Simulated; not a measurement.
CrAuS$_{2}$: computed properties

Theory: DFT r2SCAN, scalar-relativistic, plane waves, PAW.

Cutoff 500 eV; k points 9×9×9 on the computed 4-atom cell (Γ-centred); Gaussian smearing, width 0.02 eV; collinear spin from starting moments 3.02 0 0 0 μB.

The structure is relaxed at this level of theory with its symmetry kept. Whether it is the stable form of this composition wasn't checked.

```cif
data_structure
_symmetry_space_group_name_H-M 'R-3m:H'
_symmetry_Int_Tables_number 166
_cell_length_a 3.5383
_cell_length_b 3.5383
_cell_length_c 21.3368
_cell_angle_alpha 90.000
_cell_angle_beta 90.000
_cell_angle_gamma 120.000
_cell_volume 231.34
loop_
_atom_site_label
_atom_site_type_symbol
_atom_site_symmetry_multiplicity
_atom_site_Wyckoff_symbol
_atom_site_fract_x
_atom_site_fract_y
_atom_site_fract_z
_atom_site_occupancy
Cr1 Cr 3 b 0.33333 0.66667 0.16667 1
S1 S 6 c 0.00000 0.00000 0.10766 1
Au1 Au 3 a 0.00000 0.00000 0.00000 1
```

* Space group: R-3m (No. 166)
* Volume per atom: 130.1 bohr³
* Formation energy from the elements' standard states (uncorrected): -0.755 eV/atom
* Generalised Kohn–Sham band gap: 1.11 eV, indirect from (0.438, 0.438, -0.500) to (0.089, 0.406, 0.406) (the valley at (0.321, 0.000, 0.321) lies within 0.03 eV, so the order isn't resolved)
* Löwdin character of the top 1 eV of the valence band: S 3p 41 %, Cr 3d 30 %, Au 5d 19 %, Au 6s 8 %
* Löwdin character of the lowest 1 eV of the conduction band: Cr 3d 60 %, S 3p 19 %, unprojected 8 %
* Electron masses at the edge by Cartesian direction of the standard setting (m_e; degenerate bands sorted by energy; no spin-orbit coupling): x: 0.61; y: 0.82; z: 0.40
* Hole masses at the edge by Cartesian direction of the standard setting (m_e; degenerate bands sorted by energy; no spin-orbit coupling): x: 0.92; y: 2.7; z: 0.41
* Bulk modulus: 77 GPa
* Its pressure derivative: 4.1
* Bader charges (e): Cr (1 in the cell) 1.41, S (2 in the cell) -0.80, Au (1 in the cell) 0.18
* Total moment: 3.00 μB per cell
* Site moments (μB; atoms counted from 1 over the whole cell): Cr (atom 1) 2.75, S (atom 2) -0.05, S (atom 3) -0.05

The state reached may not be the lowest one. Spin-orbit coupling is left out, which matters for the bands of heavy elements.

Only this magnetic start was tried.

Time and hardware: 11 of the runs behind this took 8 s to 19 min of wall time each (median 1.9 min), on 1 to 10 threads of Arm Neoverse V2 or Intel Xeon Platinum 8259CL (Skylake/Cascade Lake), where recorded. Among them: r2SCAN fixed-volume relaxation (4 runs), 1.9 to 3.8 min each on one thread; r2SCAN cell relaxation, 19 min on one thread. Launch command of the longest: `dft run input.yaml --threads 1 --pin off --max-ram 2560MiB --backend cpu --events-out ev --progress --plain --runs-dir out`. Each time covers all that its run computed. Some hosts were shared with other jobs. The program was a development build.
